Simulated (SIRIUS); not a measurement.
CuCl under changes of volume

One of the cells (19.535 Å³/atom); the others are scaled copies at fixed shape and fractional positions:

```xyz
2
Lattice="1.9172 1.1069 3.0686 -1.9172 1.1069 3.0686 0.0000 -2.2137 3.0686" Properties=species:S:1:pos:R:3 pbc="T T T"
Cu    0.0000    0.0000    9.0887
Cl    0.0000    0.0000    2.2619
```

The cell is a database's computed one.

```yaml
Program: SIRIUS 7.12.0
Functional: LDA
Potentials_or_basis: all-electron FP-LAPW
Cutoff: 228 eV
Basis: apw+lo standard
k_mesh: 9 × 9 × 9
Occupations: fermi-dirac, width 0.05 eV
Spin: no spin polarisation
```

```csv
volume (Å³/atom),energy over the lowest point (meV/atom),gap on the mesh (eV)
18.363,0.00,0.53
18.754,7.96,0.49
19.144,18.74,0.45
19.535,31.88,0.41
19.926,?,?
20.316,64.26,0.34
20.707,82.84,0.31
```

Task: What does the run at 19.926 Å³/atom give?

Result: Energy over the lowest point 47.17 meV/atom; gap on the mesh 0.37 eV.

Worked out: A Birch-Murnaghan fit of order 3 (a polynomial in V^(-2/3)) to the other rows has no minimum within the range. It gives 47.20 meV/atom at 19.926 Å³/atom, against the run's 47.17. A straight line through the other rows of the gap, of slope -1.84 eV per unit of ln V (its deformation potential), gives 0.38 eV, against the run's 0.37.

Energies are extrapolated to zero smearing.

Timing: 7 timed runs behind this (LDA equation of state; inputs of 2 atoms) needed 57 to 63 s of wall time each (median 61 s), on one thread of Intel Xeon 6975P-C (Granite Rapids). The hosts were shared with other jobs.
